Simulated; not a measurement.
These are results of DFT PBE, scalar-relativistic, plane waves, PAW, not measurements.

Cutoff 420 eV; k points 10×10×10 on the computed 2-atom cell (Γ-centred); Gaussian smearing, width 0.10 eV; no spin polarisation.

```yaml
crystal:
  lattice:
    - [2.40070, 1.26688, 2.58098]
    - [-2.41935, 1.41388, 2.52003]
    - [0.11798, -2.89361, 2.66363]
  atoms:
    - { symbol: Ca, position: [0.99075, 0.01177, 0.03571] }
    - { symbol: Zn, position: [0.50925, 0.48823, 0.46429] }
```

Q: Is this geometry at equilibrium? Which atom feels the largest force?

A: It isn't. Atom 1 (Ca) feels (0.52, 0.62, -0.22) eV/Å, 0.843 eV/Å in size, and symmetry-related atoms feel the same size.

Q: Give all forces and the stress.

A:
| atom | Fx | Fy | Fz |
| --- | --- | --- | --- |
| Ca1 | 0.523 | 0.625 | -0.217 |
| Zn2 | -0.523 | -0.625 | 0.217 |
Stress (GPa, compression positive):
```
 3.90  1.92 -2.17
 1.92  3.06  0.74
-2.17  0.74 -2.43
```

Time and hardware: the PBE single point behind this (2 atoms in its input) took 57 s of wall time on one thread (processor not recorded). The command was `dft run input.yaml --threads 1 --pin off --max-ram 1331MiB --backend cpu --events-out ev --progress --plain --runs-dir out`. The program was a development build.
